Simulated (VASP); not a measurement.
Nb2SnC: relaxation of cell and atoms with r2SCAN

Nb2SnC:

```
CELL_PARAMETERS angstrom
3.26616 0.00000 0.00000
-1.63308 2.82858 0.00000
0.00000 0.00000 13.77692
ATOMIC_POSITIONS crystal
Nb 0.33333 0.66667 0.08238
Nb 0.33333 0.66667 0.41762
Nb 0.66667 0.33333 0.58238
Nb 0.66667 0.33333 0.91762
Sn 0.33333 0.66667 0.75000
Sn 0.66667 0.33333 0.25000
C 0.00000 0.00000 0.00000
C 0.00000 0.00000 0.50000
```

The cell comes from a database or a generator and needn't be the stable form of this composition.

- Program: VASP 6.6.1
- Task: relaxation of cell and atoms
- Functional: r2SCAN
- Potentials or basis: VASP PAW PBE potentials, release 64 (Nb_sv, Sn_d, C)
- Cutoff: 600 eV
- k mesh: 15 × 15 × 3
- Occupations: methfessel-paxton, width 0.1 eV
- Spin: no spin polarisation
- Further INCAR settings: ALGO = Normal; EDIFF = 1e-07; IBRION = 2; EDIFFG = -0.005; NSW = 90; ISIF = 3

* Energy gained by relaxing: 0.0 meV/atom
* Ionic steps: 6
* Pressure after relaxing: 0.0 GPa
* Largest force after relaxing: 0.004 eV/Å
* Band gap on the k mesh: none (metal or under the smearing width)

Forces on the atoms (eV/Å):
```
Nb   0.000  0.000  0.004
Nb   0.000  0.000 -0.004
Nb   0.000  0.000  0.004
Nb   0.000  0.000 -0.004
Sn   0.000  0.000  0.000
Sn   0.000  0.000  0.000
C    0.000  0.000  0.000
C    0.000  0.000  0.000
```

Final structure:
```
Nb Sn C
1.0
     3.26621    0.00000    0.00000
    -1.63311    2.82862    0.00000
     0.00000    0.00000   13.77717
Nb Sn C
4 2 2
Cartesian
  0.0000 1.8857 1.1349
  0.0000 1.8857 5.7537
  1.6331 0.9429 8.0235
  1.6331 0.9429 12.6423
  0.0000 1.8857 10.3329
  1.6331 0.9429 3.4443
  0.0000 0.0000 0.0000
  0.0000 0.0000 6.8886
```

Levels at points of the mesh, in eV from the Fermi level:
```tsv
k point	band 40	band 41	band 42	band 43	band 44	band 45	band 46	band 47	band 48	band 49
(0.00, 0.00, 0.00)	-0.92	-0.90	-0.90	-0.57	-0.31	0.53	0.53	0.80	0.80	2.06
```

It took 38 min on 2 MPI ranks on Intel(R) Xeon(R) 6975P-C (Granite Rapids) (shared host), peak memory 0.56 GiB a rank.

Caveat: the PAW data sets were made with another functional, which shifts forces and pressure a little.
